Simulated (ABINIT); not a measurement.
TiRh:

```xyz
2
Lattice="2.9880 0.0000 0.0000 0.0000 2.9880 0.0000 0.0000 0.0000 3.3500" Properties=species:S:1:pos:R:3 pbc="T T T"
Rh    0.0000    0.0000    0.0000
Ti    1.4940    1.4940    1.6750
```

Program: ABINIT 10.8.3 (patched build). Alike in all runs: task single point; potentials or basis JTH PAW PBE v2.0; no spin polarisation; cell as given; k mesh 9 × 9 × 8; cutoff (eV) 517; smearing fermi-dirac 0.05 eV.

Task: Order these runs on this cell by their pressure, lowest first.
A. level PBEsol
B. level r2SCAN
C. level RPBE
D. level LDA
E. level BLYP

Result: D (-11.5 GPa), A (-6.4 GPa), B (-3.2 GPa), C (4.5 GPa), E (8.1 GPa).

Caveats: the PAW data sets were made with another functional, which shifts forces and pressure a little.

Runs at the PBE level aren't shown here.

Timing: 5 timed runs behind this (inputs of 2 atoms) took 44 s to 2.7 min of wall time each (median 53 s), on one thread of Arm Neoverse V2. The hosts were shared with other jobs, which can slow a run.
